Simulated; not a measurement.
**LuN (Fm-3m): gap against strain (isotropic on every length)**

LuN (started from an entry of an open crystallographic database), relaxed with r2SCAN, then strained (isotropic on every length; changes of length per length, axes as in the cell below) with the atoms relaxed again within the symmetry that is left. It is cubic, Fm-3m (No. 225); conventional cell a = 4.738 Å, 13.29 Å³ an atom. Lu has 6 N at 2.37 Å; N has 6 Lu at 2.37 Å. No spin polarisation and no zero-point or thermal motion.

```
Lu N
1.0
     0.00000    2.36891    2.36891
     2.36891    0.00000    2.36891
     2.36891    2.36891    0.00000
Lu N
1 1
Direct
  0.00000 0.00000 0.00000
  0.50000 0.50000 0.50000
```

Gaps are the least over each mesh (HSE06 6×6×6 when unstrained) and the special points, which keep their unstrained names.

```csv
strain (%),"gap, HSE06 (eV)","edges, HSE06"
-1.61,0.662,Γ → X
-1.12,0.721,Γ → X
0.0,0.847,Γ → X
+2.78,1.104,Γ → X
```

Between zero and the nearest strains the slope of the HSE06 gap against strain is +0.112 eV per percent for negative and +0.092 for positive strain.

Spin-orbit coupling is left out.

The meshes of the hybrids are coarse, so their gaps aren't converged to the digits shown.

Timing: 7 timed runs behind this (inputs of 2 atoms) took 1.2 to 43 s of wall time each (median 35 s), on 2 to 4 threads of AMD EPYC 7R13 (Zen 3) or Arm Neoverse N1. Among them: r2SCAN relaxation, 4.2 s on 2 threads; HSE06 single point (4 runs), 35 to 43 s each on 2 to 4 threads. This isn't a like-for-like benchmark. The hosts were shared with other jobs. The program was a development build.
